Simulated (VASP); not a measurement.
# KNbO3 (P4mm) in VASP: convergence with SIGMA

Aim: find how far SIGMA must go before the results for KNbO3 settle, at r2SCAN. This setting moves, with any that are tied to it; all else stays.

Program: VASP 6.6.1. These are calculated values, not measurements. Logs are shortened: lines on timing, memory, paths and dates and some standing lists are left out, and cuts for length are marked.

### 1 Starting point

It takes space group P4mm (No. 99, tetragonal). The conventional cell has a = 3.996 Å, b = 3.996 Å, c = 4.063 Å, α = 90.00°, β = 90.00°, γ = 90.00°. Nb (site symmetry 4mm) is surrounded by 5 O at 1.85 to 2.00 Å. K (site symmetry 4mm) has 12 O at 2.79 to 2.91 Å as nearest neighbours. O (site symmetry 2mm) is surrounded by 2 Nb at 2.00 Å. O (site symmetry 4mm) is surrounded by 1 Nb at 1.85 Å.

Measurements of this composition are mostly on another form, of space group No. 38.

### 2 With SIGMA 0.3 eV

Input file INCAR:

```
ALGO = Normal
EDIFF = 1E-7
ENCUT = 520
ISIF = 2
ISMEAR = -1
LASPH = T
LCHARG = F
LMIXTAU = T
LREAL = F
LWAVE = F
METAGGA = R2SCAN
NBANDS = 28
NELM = 60
PREC = Accurate
SIGMA = 0.3
```

Input file KPOINTS:

```
k-points
0
Gamma
  7 7 7
```

Input file POSCAR:

```
KNbO3
1.0
    3.9960000000      0.0000000000      0.0000000000
    0.0000000000      3.9960000000      0.0000000000
    0.0000000000      0.0000000000      4.0630000000
Nb K O
1 1 3
Direct
    0.5000000000      0.5000000000      0.5000000000
    0.0000000000      0.0000000000      0.0180000000
    0.0000000000      0.5000000000      0.5400000000
    0.5000000000      0.0000000000      0.5400000000
    0.5000000000      0.5000000000      0.0440000000
```

Potentials or basis: VASP PAW PBE potentials, release 64 (Nb_sv, K_sv, O).

On the command line:

```bash
$ cat potpaw_PBE.64/Nb_sv/POTCAR potpaw_PBE.64/K_sv/POTCAR potpaw_PBE.64/O/POTCAR > POTCAR
$ mpirun -np 1 vasp_std > vasp.out
```

OUTCAR:

```text
EDIFF = 1E-7
   ENCUT = 520
   ISIF = 2
   ISMEAR = -1
   LASPH = T
   LREAL = F
   METAGGA = R2SCAN
   NELM = 60
   PREC = Accurate

 Found     40 irreducible k-points:

 Following reciprocal coordinates:
            Coordinates               Weight
  0.000000  0.000000  0.000000      1.000000
  0.142857  0.000000  0.000000      4.000000
  0.285714  0.000000  0.000000      4.000000
  0.428571  0.000000  0.000000      4.000000
  0.142857  0.142857  0.000000      4.000000
  0.285714  0.142857  0.000000      8.000000
   k-points           NKPTS =     40   k-points in BZ     NKDIM =     40   number of bands    NBANDS=     28
   number of dos      NEDOS =    301   number of ions     NIONS =      5
   total plane-waves  NPLWV =  27000
   dimension x,y,z NGX =    30 NGY =   30 NGZ =   30
   dimension x,y,z NGXF=    60 NGYF=   60 NGZF=   60
   ions per type =               1   1   3
   NGX,Y,Z   is equivalent  to a cutoff of  12.48, 12.48, 12.28 a.u.
   NGXF,Y,Z  is equivalent  to a cutoff of  24.96, 24.96, 24.55 a.u.
 SYSTEM =  unknown system
   PREC   = accura    normal or accurate (medium, high low for compatibility)
   ISTART =      0    job   : 0-new  1-cont  2-samecut
   ICHARG =      2    charge: 1-file 2-atom 10-const
   ISPIN  =      1    spin polarized calculation?
   LNONCOLLINEAR =      F non collinear calculations
   LSORBIT =      F    spin-orbit coupling
   LASPH  =      T    aspherical Exc in radial PAW
   ENCUT  =  520.0 eV  38.22 Ry    6.18 a.u.   7.43  7.43  7.55*2*pi/ulx,y,z
   NELM   =     60;   NELMIN=  2; NELMDL= -5     # of ELM steps
   EDIFF  = 0.1E-06   stopping-criterion for ELM
   LREAL  =      F    real-space projection
   EDIFFG = 0.1E-05   stopping-criterion for IOM
   NSW    =      0    number of steps for IOM
   IBRION =     -1    ionic relax: 0-MD 1-quasi-New 2-CG
[... 8 lines left out ...]
   EMIN   =  10.00;   EMAX   =-10.00  energy-range for DOS
   EFERMI =   0.00;   METHOD = LEGACY
   ISMEAR =    -1;   SIGMA  =   0.30  broadening in eV -4-tet -1-fermi 0-gaus
   EFERMI_NEDOS =   21; number of points for ismear=-14 and -15
   IALGO  =     38    algorithm
   IMIX   =      4    mixing-type and parameters
     AMIX     =   0.40;   BMIX     =  1.00
     AMIX_MAG =   1.60;   BMIX_MAG =  1.00
  volume/ion in A,a.u.               =      12.98        87.56
  Fermi-wavevector in a.u.,A,eV,Ry     =   1.393356  2.633062 26.414925  1.941442
  Thomas-Fermi vector in A             =   2.517010
   LORBIT       =      0    0 simple, 1 ext, 2 COOP (PROOUT), +10 PAW based schemes
   METAGGA = R2SCAN    functional components
   LHFCALC =     F    Hartree Fock is set to
   AEXX    =    0.0000 exact exchange contribution
   IVDW    =     0    specifies the selected vdW correction
   LEPSILON=     F    determine dielectric tensor
   LRPA    =     F    only Hartree local field effects (RPA)
 non-spin polarized calculation
  energy-cutoff  :      520.00
  volume of cell :       64.88
 maximum number of plane-waves:      1771
 NGX is ok and might be reduce to    30
   NGX = 15   NGY = 15   NGZ = 15

 number of electron      39.9999989 magnetization

 Free energy of the ion-electron system (eV)
  ---------------------------------------------------
  ext. energy  EPLUGINS =         0.00000000
  ---------------------------------------------------
  free energy    TOTEN  =       -62.77984421 eV

  energy without entropy =      -62.74982122  energy(sigma->0) =      -62.76483272

 E-fermi :   4.1783     XC(G=0): -11.3833

 val. band max:        2.8480037466   @ k =   0.4286   0.4286   0.4286
 cond. band min:       4.8981596712   @ k =   0.0000   0.0000   0.0000
 fundamental gap:      2.0501559246
 Fermi energy:         4.1782536129

 k-point     1 :       0.0000    0.0000    0.0000
  band No.  band energies     occupation
      1     -53.7253      2.00000
      2     -29.1764      2.00000
      3     -29.0248      2.00000
      4     -29.0248      2.00000
      5     -25.6469      2.00000
      6     -15.2847      2.00000
[... 20 lines left out ...]
     27      11.4003      0.00000
     28      11.5339      0.00000

 k-point     2 :       0.1429    0.0000    0.0000
  band No.  band energies     occupation
      1     -53.7248      2.00000
      2     -29.1755      2.00000
      3     -29.0551      2.00000
      4     -29.0239      2.00000
      5     -25.6418      2.00000
      6     -15.2469      2.00000
[... 20 lines left out ...]
     27      11.6787      0.00000
     28      11.7949      0.00000

 k-point     3 :       0.2857    0.0000    0.0000
  band No.  band energies     occupation
      1     -53.7236      2.00000
      2     -29.1735      2.00000
      3     -29.1221      2.00000
      4     -29.0219      2.00000
      5     -25.6306      2.00000
      6     -15.2367      2.00000
[... 20 lines left out ...]
     27      12.3718      0.00000
     28      12.5337      0.00000

 k-point     4 :       0.4286    0.0000    0.0000
  band No.  band energies     occupation
      1     -53.7227      2.00000
      2     -29.1755      2.00000
      3     -29.1709      2.00000
      4     -29.0202      2.00000
      5     -25.6217      2.00000
      6     -15.2544      2.00000
[... 20 lines left out ...]
     27      12.9049      0.00000
     28      13.5802      0.00000

 k-point     5 :       0.1429    0.1429    0.0000
  band No.  band energies     occupation
      1     -53.7243      2.00000
      2     -29.1746      2.00000
      3     -29.0547      2.00000
      4     -29.0535      2.00000
      5     -25.6374      2.00000
      6     -15.1939      2.00000
[... 20 lines left out ...]
     27      11.9483      0.00000
     28      12.0270      0.00000

 k-point     6 :       0.2857    0.1429    0.0000
  band No.  band energies     occupation
      1     -53.7231      2.00000
      2     -29.1726      2.00000
      3     -29.1208      2.00000
      4     -29.0518      2.00000
      5     -25.6275      2.00000
      6     -15.1644      2.00000
[... 20 lines left out ...]
     27      12.5722      0.00000
     28      12.7194      0.00000

 [... further k-points ...]
[... 5 lines left out ...]
  --------------------------------------------------------------------------------------
  -------------------------------------------------------------------------------------
  Total       -0.6077468     -0.6077468      0.4443661      0.0000000      0.0000000      0.0000000
  in kB      -15.0084375    -15.0084375     10.9737167      0.0000000      0.0000000      0.0000000
  external PRESSURE =      -6.3477195 kB  Pullay stress =       0.0000000 kB

 VOLUME and BASIS-vectors are now :
 -----------------------------------------------------------------------------
  energy-cutoff  :      520.00
  volume of cell :       64.88
      direct lattice vectors                 reciprocal lattice vectors
     3.996000000  0.000000000  0.000000000     0.250250250  0.000000000  0.000000000
     0.000000000  3.996000000  0.000000000     0.000000000  0.250250250  0.000000000
     0.000000000  0.000000000  4.063000000     0.000000000  0.000000000  0.246123554

 POSITION                                       TOTAL-FORCE (eV/Angst)
 -----------------------------------------------------------------------------------
      1.99800      1.99800      2.03150         0.000000     -0.000000      0.119265
      0.00000      0.00000      0.07313         0.000000      0.000000     -0.022705
      0.00000      1.99800      2.19402        -0.000000      0.000000     -0.044775
      1.99800      0.00000      2.19402         0.000000      0.000000     -0.044775
      1.99800      1.99800      0.17877         0.000000      0.000000     -0.007011
 -----------------------------------------------------------------------------------
    total drift:                                0.000000      0.000000      0.006078

  FREE ENERGIE OF THE ION-ELECTRON SYSTEM (eV)
  ---------------------------------------------------
  free  energy   TOTEN  =       -62.7798442106 eV

  energy  without entropy=      -62.7498212216  energy(sigma->0) =      -62.76483272
```

OSZICAR:

```text
N       E                     dE             d eps       ncg     rms          rms(c)
DAV:   1     0.357651845428E+03    0.35765E+03   -0.22822E+04  2240   0.149E+03
DAV:   2    -0.555364626144E+02   -0.41319E+03   -0.40001E+03  2728   0.489E+02
DAV:   3    -0.849201555483E+02   -0.29384E+02   -0.29204E+02  3752   0.115E+02
[... 17 lines left out ...]
DAV:  21    -0.627798416233E+02   -0.11518E-05   -0.60800E-06  2544   0.197E-02    0.639E-03
DAV:  22    -0.627798423154E+02   -0.69213E-06   -0.63298E-07  2832   0.751E-03    0.653E-03
DAV:  23    -0.627798436235E+02   -0.13081E-05   -0.12173E-06  2708   0.938E-03    0.297E-03
DAV:  24    -0.627798441637E+02   -0.54022E-06   -0.45176E-07  2392   0.604E-03    0.133E-03
DAV:  25    -0.627798442106E+02   -0.46898E-07   -0.24729E-08  1532   0.173E-03
   1 F= -.62779844E+02 E0= -.62764833E+02  d E =-.300230E-01
```

stdout:

```text
POSCAR found type information on POSCAR NbK O
 POSCAR found :  3 types and       5 ions
 scaLAPACK will be used
 -----------------------------------------------------------------------------
|                                                                             |
|                                                                             |
|     You enforced a specific xc type in the INCAR file but a different       |
|     I HOPE YOU KNOW WHAT YOU ARE DOING!                                     |
|                                                                             |
 -----------------------------------------------------------------------------

 LDA part: xc-table for (None), standard interpolation
 POSCAR, INCAR and KPOINTS ok, starting setup
 FFT: planning ... GRIDC
 FFT: planning ... GRID_SOFT
 FFT: planning ... GRID
 WAVECAR not read
 entering main loop
```

Wall time 4.7 min (1 thread of Intel Xeon Platinum 8488C (Sapphire Rapids), shared host); peak memory 0.21 GiB.

What came out:

| Quantity | Value |
| --- | --- |
| Free energy | -62.7798 eV |
| Pressure | -0.6 GPa |
| Largest force | 0.119 eV/Å |
| Band gap on the k mesh | 2.05 eV, indirect (least direct gap 2.84 eV) |

### 3 With SIGMA 0.2 eV

Changes to INCAR since step 2:

```diff
@@ -14,2 +14,2 @@
 PREC = Accurate
-SIGMA = 0.3
+SIGMA = 0.2
```

KPOINTS is that of step 2.

POSCAR is that of step 2.

Potentials or basis: VASP PAW PBE potentials, release 64 (Nb_sv, K_sv, O).

On the command line:

```bash
$ cat potpaw_PBE.64/Nb_sv/POTCAR potpaw_PBE.64/K_sv/POTCAR potpaw_PBE.64/O/POTCAR > POTCAR
$ mpirun -np 1 vasp_std > vasp.out
```

It took 9 min on 1 thread of Intel Xeon Platinum 8488C (Sapphire Rapids), shared host; peak memory 0.21 GiB.

Results:

```
Free energy            : -62.7752 eV
Pressure               : -0.7 GPa
Largest force          : 0.099 eV/Å
Band gap on the k mesh : 2.04 eV, indirect (least direct gap 2.83 eV)
```

### 4 With SIGMA 0.15 eV

Changes to INCAR since step 3:

```diff
@@ -14,2 +14,2 @@
 PREC = Accurate
-SIGMA = 0.2
+SIGMA = 0.15
```

KPOINTS is that of step 3.

POSCAR is that of step 3.

On the command line:

```bash
$ cat potpaw_PBE.64/Nb_sv/POTCAR potpaw_PBE.64/K_sv/POTCAR potpaw_PBE.64/O/POTCAR > POTCAR
$ mpirun -np 1 vasp_std > vasp.out
```

It took 7.9 min on 1 thread of Intel Xeon Platinum 8488C (Sapphire Rapids), shared host; peak memory 0.22 GiB.

What came out:

```
Free energy            : -62.7748 eV
Pressure               : -0.7 GPa
Largest force          : 0.097 eV/Å
Band gap on the k mesh : 2.04 eV, indirect (least direct gap 2.83 eV)
```

### 5 With SIGMA 0.1 eV

Changes to INCAR since step 4:

```diff
@@ -14,2 +14,2 @@
 PREC = Accurate
-SIGMA = 0.15
+SIGMA = 0.1
```

KPOINTS is that of step 4.

POSCAR is that of step 4.

On the command line:

```bash
$ cat potpaw_PBE.64/Nb_sv/POTCAR potpaw_PBE.64/K_sv/POTCAR potpaw_PBE.64/O/POTCAR > POTCAR
$ mpirun -np 1 vasp_std > vasp.out
```

Wall time 4.7 min (1 thread of Intel Xeon Platinum 8488C (Sapphire Rapids), shared host); peak memory 0.21 GiB.

What came out:

```
Free energy            : -62.7748 eV
Pressure               : -0.7 GPa
Largest force          : 0.097 eV/Å
Band gap on the k mesh : 2.04 eV, indirect (least direct gap 2.83 eV)
```

### 6 With SIGMA 0.05 eV

Changes to INCAR since step 5:

```diff
@@ -14,2 +14,2 @@
 PREC = Accurate
-SIGMA = 0.1
+SIGMA = 0.05
```

KPOINTS is that of step 5.

POSCAR is that of step 5.

Potentials or basis: VASP PAW PBE potentials, release 64 (Nb_sv, K_sv, O).

On the command line:

```bash
$ cat potpaw_PBE.64/Nb_sv/POTCAR potpaw_PBE.64/K_sv/POTCAR potpaw_PBE.64/O/POTCAR > POTCAR
$ mpirun -np 1 vasp_std > vasp.out
```

It took 5.4 min on 1 thread of Intel Xeon Platinum 8488C (Sapphire Rapids), shared host; peak memory 0.21 GiB.

Results:

- Free energy: -62.7748 eV
- Pressure: -0.7 GPa
- Largest force: 0.097 eV/Å
- Band gap on the k mesh: 2.04 eV, indirect (least direct gap 2.83 eV)

### 7 With SIGMA 0.02 eV

Changes to INCAR since step 6:

```diff
@@ -14,2 +14,2 @@
 PREC = Accurate
-SIGMA = 0.05
+SIGMA = 0.02
```

KPOINTS is that of step 6.

POSCAR is that of step 6.

On the command line:

```bash
$ cat potpaw_PBE.64/Nb_sv/POTCAR potpaw_PBE.64/K_sv/POTCAR potpaw_PBE.64/O/POTCAR > POTCAR
$ mpirun -np 1 vasp_std > vasp.out
```

Run time: 8.7 min. Hardware: 1 thread of Intel Xeon Platinum 8488C (Sapphire Rapids), shared host; peak memory 0.21 GiB.

Results:

| Property | Result |
| --- | --- |
| Free energy | -62.7748 eV |
| Pressure | -0.7 GPa |
| Largest force | 0.097 eV/Å |
| Band gap on the k mesh | 2.04 eV, indirect (least direct gap 2.83 eV) |

### 8 With SIGMA 0.01 eV

Changes to INCAR since step 7:

```diff
@@ -14,2 +14,2 @@
 PREC = Accurate
-SIGMA = 0.02
+SIGMA = 0.01
```

KPOINTS is that of step 7.

POSCAR is that of step 7.

On the command line:

```bash
$ cat potpaw_PBE.64/Nb_sv/POTCAR potpaw_PBE.64/K_sv/POTCAR potpaw_PBE.64/O/POTCAR > POTCAR
$ mpirun -np 1 vasp_std > vasp.out
```

Run time: 7.8 min. Hardware: 1 thread of Intel Xeon Platinum 8488C (Sapphire Rapids), shared host; peak memory 0.21 GiB.

The run converged. Its results:

```yaml
Free_energy: -62.7748 eV
Pressure: -0.7 GPa
Largest_force: 0.097 eV/Å
Band_gap_on_the_k_mesh: 2.04 eV, indirect (least direct gap 2.83 eV)
```

### 9 The series at a glance

```tsv
SIGMA	energy less the tightest run, at zero smearing (meV/atom)	pressure (GPa)	largest force (eV/Å)	gap on the mesh (eV)	SCF cycles	CPU time (s)	peak memory (GiB)
0.3 eV	2.00	-0.63	0.119	2.050	25	280	0.21
0.2 eV	0.18	-0.70	0.099	2.040	25	540	0.21
0.15 eV	0.02	-0.71	0.097	2.039	25	470	0.22
0.1 eV	0.00	-0.71	0.097	2.038	25	280	0.21
0.05 eV	0.00	-0.71	0.097	2.038	25	320	0.21
0.02 eV	0.00	-0.71	0.097	2.038	25	520	0.21
0.01 eV	0.00	-0.71	0.097	2.038	25	470	0.21
```

Against the tightest run, the energy stays within 1 meV/atom from 0.2 eV on; the pressure stays within 0.1 GPa from 0.3 eV on; the largest force stays within 0.005 eV/Å from 0.2 eV on; the gap on the mesh stays within 0.01 eV from 0.2 eV on. The tightest run that finished is the yardstick and may itself not be fully converged.

Caveats: the PAW data sets were made with another functional, which shifts forces and pressure a little; an odd mesh through Γ misses points on the zone boundary, where band edges often lie.
